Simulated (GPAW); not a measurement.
# HfC (Fm-3m) in GPAW: notebook, part 2 of 2

GPAW 26.7.0.

## Step 5: Relaxation of cell and atoms, RPBE+D4

The input, run.py:

```python
from ase.calculators.mixing import SumCalculator
from ase.filters import FrechetCellFilter
from ase.io import read, write
from ase.optimize import BFGS
from dftd4.ase import DFTD4
from gpaw import GPAW, PW

atoms = read('HfC.xyz')

calc = GPAW(mode=PW(800),
            xc='RPBE',
            kpts={'size': (10, 10, 10), 'gamma': True},
            occupations={'name': 'fermi-dirac', 'width': 0.05},
            nbands=18,
            convergence={'density': 1e-05, 'forces': 0.0001},
            maxiter=150,
            txt='gpaw.txt')
atoms.calc = SumCalculator([calc, DFTD4(method='rpbe')])
opt = BFGS(FrechetCellFilter(atoms), trajectory='relax.traj', logfile='-')
done = opt.run(fmax=0.01, steps=40)
calc.write('gs.gpw')
write('result.traj', atoms)
print('Converged:', done)
print('Cell:', atoms.cell.cellpar().round(4))
print('Volume:', round(atoms.get_volume(), 4))
print(atoms.get_scaled_positions().round(5))
```

The input, HfC.xyz:

```xyz
2
Lattice="0.0000000000 2.3250000000 2.3250000000 2.3250000000 0.0000000000 2.3250000000 2.3250000000 2.3250000000 0.0000000000" Properties=species:S:1:pos:R:3 pbc="T T T"
Hf     2.3250000000      2.3250000000      2.3250000000
C      0.0000000000      0.0000000000      0.0000000000
```

Potentials or basis: the program's PAW data sets (release 1.2.1) made for this functional, pw.

Started as:

```
OMP_NUM_THREADS=1 python run.py
```

gpaw.txt:

```text
__  _  _
 | _ |_)|_||  |
 |__||  | ||/\| - 26.7.0

Input parameters:
  mode=PW(ecut=800.0),
  convergence={'density': 1e-05, 'forces': 0.0001},
  kpts=MonkhorstPack(size=(10, 10, 10), gamma=True),
  maxiter=150,
  nbands=18,
  occupations=Occupations(name='fermi-dirac', width=0.05),
  xc=XC(name='RPBE')

Diagonalizing LCAO Hamiltonian
Converting LCAO to pw mode

               Hf

       C

Atoms  # Å, Bohr magnetons
|   | symbol |        x |        y |        z |    initial magnetic moments |
|---|--------|----------|----------|----------|-----------------------------|
| 0 |     Hf | 2.325000 | 2.325000 | 2.325000 | ( 0.0000,  0.0000,  0.0000) |
| 1 |      C | 0.000000 | 0.000000 | 0.000000 | ( 0.0000,  0.0000,  0.0000) |

Unit cell  # Å
| periodic |        x |        y |        z |  lengths |    angles |
|----------|----------|----------|----------|----------|-----------|
|      yes | 0.000000 | 2.325000 | 2.325000 | 3.288047 | 60.000000 |
|      yes | 2.325000 | 0.000000 | 2.325000 | 3.288047 | 60.000000 |
|      yes | 2.325000 | 2.325000 | 0.000000 | 3.288047 | 60.000000 |

Number of symmetries: 48
Symmetry operations  # r_c * U_cc + t_c -> r_c
|    | kind |            matrix            |
|----|------|------------------------------|
|  0 |  σ   |  1, 0, 0,  1, 0,-1,  1,-1, 0 |
|  1 |  C2  |  1, 0, 0,  1,-1, 0,  1, 0,-1 |
|  2 |  E   |  1, 0, 0,  0, 1, 0,  0, 0, 1 |
|  3 |  σ   |  1, 0, 0,  0, 0, 1,  0, 1, 0 |
[... 251 lines left out ...]

Atoms  # Å, Bohr magnetons
|   | symbol |        x |         y |         z |    initial magnetic moments |
|---|--------|----------|-----------|-----------|-----------------------------|
| 0 |     Hf | 2.322924 |  2.322924 |  2.322924 | ( 0.0000,  0.0000,  0.0000) |
| 1 |      C | 0.000000 | -0.000000 | -0.000000 | ( 0.0000,  0.0000,  0.0000) |

Unit cell  # Å
| periodic |        x |        y |        z |  lengths |    angles |
|----------|----------|----------|----------|----------|-----------|
|      yes | 0.000000 | 2.322924 | 2.322924 | 3.285110 | 59.999995 |
|      yes | 2.322924 | 0.000000 | 2.322924 | 3.285110 | 59.999995 |
|      yes | 2.322924 | 2.322924 | 0.000000 | 3.285110 | 59.999995 |
[... 205 lines left out ...]
Stress tensor  # eV/Ang^3
|         x |         y |         z |
|-----------|-----------|-----------|
| -0.039947 |  0.000000 |  0.000000 |
|  0.000000 | -0.039947 |  0.000000 |
|  0.000000 |  0.000000 | -0.039947 |

Forces  # eV/Ang
|       x |        y |        z |
|---------|----------|----------|
| 0.00000 |  0.00000 | -0.00000 |  # Hf   0
| 0.00000 | -0.00000 |  0.00000 |  # C    1

Interpolating wave functions to new cell

               Hf

       C

Atoms  # Å, Bohr magnetons
|   | symbol |        x |         y |         z |    initial magnetic moments |
|---|--------|----------|-----------|-----------|-----------------------------|
| 0 |     Hf | 2.319767 |  2.319767 |  2.319767 | ( 0.0000,  0.0000,  0.0000) |
| 1 |      C | 0.000000 | -0.000000 | -0.000000 | ( 0.0000,  0.0000,  0.0000) |

Unit cell  # Å
| periodic |        x |        y |        z |  lengths |    angles |
|----------|----------|----------|----------|----------|-----------|
|      yes | 0.000001 | 2.319767 | 2.319767 | 3.280646 | 59.999985 |
|      yes | 2.319767 | 0.000001 | 2.319767 | 3.280646 | 59.999985 |
|      yes | 2.319767 | 2.319767 | 0.000001 | 3.280646 | 59.999985 |
[... 202 lines left out ...]
Stress tensor  # eV/Ang^3
|         x |         y |         z |
|-----------|-----------|-----------|
| -0.046485 |  0.000000 |  0.000000 |
|  0.000000 | -0.046485 |  0.000000 |
|  0.000000 |  0.000000 | -0.046485 |

Forces  # eV/Ang
|        x |        y |        z |
|----------|----------|----------|
|  0.00000 |  0.00000 |  0.00000 |  # Hf   0
| -0.00000 | -0.00000 | -0.00000 |  # C    1

# Writing to gs.gpw (mode='')
```

stdout:

```text
Step          Energy          fmax
BFGS:    0      -18.613546        0.125096
BFGS:    1      -18.613985        0.075492
BFGS:    2      -18.614188        0.000490
Converged: True
Cell: [ 3.2806  3.2806  3.2806 60.     60.     60.    ]
Volume: 24.9668
[[0.5 0.5 0.5]
 [0.  0.  0. ]]
```

Run time: 2.2 min. Hardware: 1 thread of Arm Neoverse V1, shared host; peak memory 0.28 GiB.

What came out:

| Item | Value |
| --- | --- |
| Free energy | -18.6156 eV |
| Relaxed volume | 12.48 Å³/atom |
| Relaxed cell | a = 3.281 Å, b = 3.281 Å, c = 3.281 Å, α = 60.00°, β = 60.00°, γ = 60.00° |
| Space group after relaxing (to 0.05 Å) | Fm-3m (No. 225) |
| Energy gained by relaxing | 0.3 meV/atom |
| Ionic steps | 3 |
| Pressure after relaxing | 0.0 GPa |
| Band gap on the k mesh | none (metal or under the smearing width) |
| Dispersion energy per atom | -0.474 eV |

Step by step:
```tsv
step	energy change (eV)	largest force (eV/Å)	pressure (GPa)	volume (Å³)
1	0.0000	0.0000	-1.59	25.14
2	-0.0004	0.0000	-0.96	25.07
3	-0.0006	0.0000	0.01	24.97
```

Final structure:
```
CELL_PARAMETERS angstrom
0.00000 2.31977 2.31977
2.31977 0.00000 2.31977
2.31977 2.31977 0.00000
ATOMIC_POSITIONS crystal
Hf 0.50000 0.50000 0.50000
C 0.00000 0.00000 0.00000
```

Levels at points of the mesh, in eV from the Fermi level:
| k point | band 5 | band 6 | band 7 | band 8 | band 9 | band 10 | band 11 | band 12 |
| --- | --- | --- | --- | --- | --- | --- | --- | --- |
| (0.00, 0.00, 0.00) | -12.41 | 0.99 | 0.99 | 0.99 | 1.38 | 1.38 | 1.38 | 3.38 |
| (0.50, 0.00, 0.00) | -8.70 | -6.19 | -3.04 | -3.04 | 5.33 | 5.33 | 5.81 | 6.55 |
| (0.50, 0.50, 0.00) | -10.54 | -2.68 | -1.82 | -0.14 | -0.14 | 5.31 | 6.75 | 6.75 |
| (0.50, 0.50, 0.50) | -8.70 | -6.19 | -3.04 | -3.04 | 5.33 | 5.33 | 5.81 | 6.55 |

Caveat: the real-space grid changes only in steps as the cell moves; pairwise dispersion overbinds metals, which lowers pressure and volume. The run has no spin-orbit coupling, so splittings on Hf are missing.

## Step 6: Overview

```tsv
level	potentials or basis	cell	optimizer	fmax	max steps	target pressure	gap on the mesh (eV)	pressure (GPa)	relaxed volume (Å³/atom)
PBEsol+D3(BJ)	PAW data sets generated in the run's folder for this functional, pw	relaxed	BFGS	0.02 eV/Å	60	-	none	0.0	12.06
PBEsol+D4	PAW data sets generated in the run's folder for this functional, pw	relaxed	FIRE	0.01 eV/Å	40	-	none	-0.1	12.20
RPBE+D3(BJ)	the program's PAW data sets (release 1.2.1) made for this functional, pw	relaxed to -1 GPa	BFGS	0.05 eV/Å	40	-1 GPa	none	-1.1	-
RPBE+D4	the program's PAW data sets (release 1.2.1) made for this functional, pw	relaxed	BFGS	0.01 eV/Å	40	-	none	0.0	12.48
```

Alike in all rows: task relaxation of cell and atoms; no spin polarisation; k mesh 10 × 10 × 10; cutoff (eV) 800; smearing fermi-dirac 0.05 eV.

Caveats: the real-space grid changes only in steps as the cell moves; pairwise dispersion overbinds metals, which lowers pressure and volume.

Total energies depend on the potentials used, so only differences within one code and one set of settings carry meaning.
